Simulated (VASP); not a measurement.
Write the native input for VASP 6.6.1 that does the following.

* Task: relaxation of cell and atoms
* Functional: PBE
* Potentials or basis: VASP PAW PBE potentials, release 64 (Pt, Al)
* Cutoff: 600 eV
* k mesh: 5 × 5 × 5
* Occupations: fermi-dirac, width 0.05 eV
* Spin: no spin polarisation
* Target pressure: 5 GPa
* Further INCAR settings: ALGO = Normal; EDIFF = 1e-06; IBRION = 2; EDIFFG = -0.01; NSW = 40; ISIF = 3
* Target pressure: 5 GPa

The structure of AlPt lies in POSCAR:

```
AlPt
1.0
    4.8789320700      0.0000000000      0.0000000000
    0.0000000000      4.8789320700      0.0000000000
    0.0000000000      0.0000000000      4.8789320700
Pt Al
4 4
Direct
    0.8449369400      0.6550630600      0.3449369400
    0.6550630600      0.3449369400      0.8449369400
    0.3449369400      0.8449369400      0.6550630600
    0.1550630600      0.1550630600      0.1550630600
    0.1559679000      0.3440321000      0.6559679000
    0.3440321000      0.6559679000      0.1559679000
    0.6559679000      0.1559679000      0.3440321000
    0.8440321000      0.8440321000      0.8440321000
```

The cell is a database's computed one.

These files were run (other wordings do the same):

INCAR

```
SYSTEM = AlPt
  ALGO = Normal
  EDIFF = 1E-6
  EDIFFG = -0.01
  ENCUT = 600
  GGA = PE
  IBRION = 2
  ISIF = 3
  ISMEAR = -1
  LASPH = .TRUE.
  LCHARG = .FALSE.
  LREAL = .FALSE.
  LWAVE = .FALSE.
  NELM = 60
  NSW = 40
  PREC = Accurate
  PSTRESS = 50
  SIGMA = 0.05
```

KPOINTS

```
k-points
0
G
  5 5 5
  0 0 0
```

Potentials or basis: VASP PAW PBE potentials, release 64 (Pt, Al).

Command:

```sh
$ cat potpaw_PBE.64/Pt/POTCAR potpaw_PBE.64/Al/POTCAR > POTCAR
$ mpirun -np 1 vasp_std > vasp.out
```

Results of the run:

```json
{
 "Relaxed volume": "14.47 Å³/atom",
 "Relaxed cell": "a = 4.874 Å, b = 4.874 Å, c = 4.874 Å, α = 90.00°, β = 90.00°, γ = 90.00°",
 "Space group after relaxing (to 0.05 Å)": "P2_13 (No. 198)",
 "Energy change on relaxing (the enthalpy is what falls)": "+1.3 meV/atom",
 "Ionic steps": "6",
 "Pressure after relaxing": "5.0 GPa",
 "Largest force after relaxing": "0.003 eV/Å",
 "Band gap on the k mesh": "none (metal or under the smearing width)"
}
```

Caveat: the cell is relaxed towards a set pressure, so the enthalpy falls and the energy may rise.

It took 5.5 min on 1 thread of AMD EPYC 7571 (shared host), peak memory 0.23 GiB.
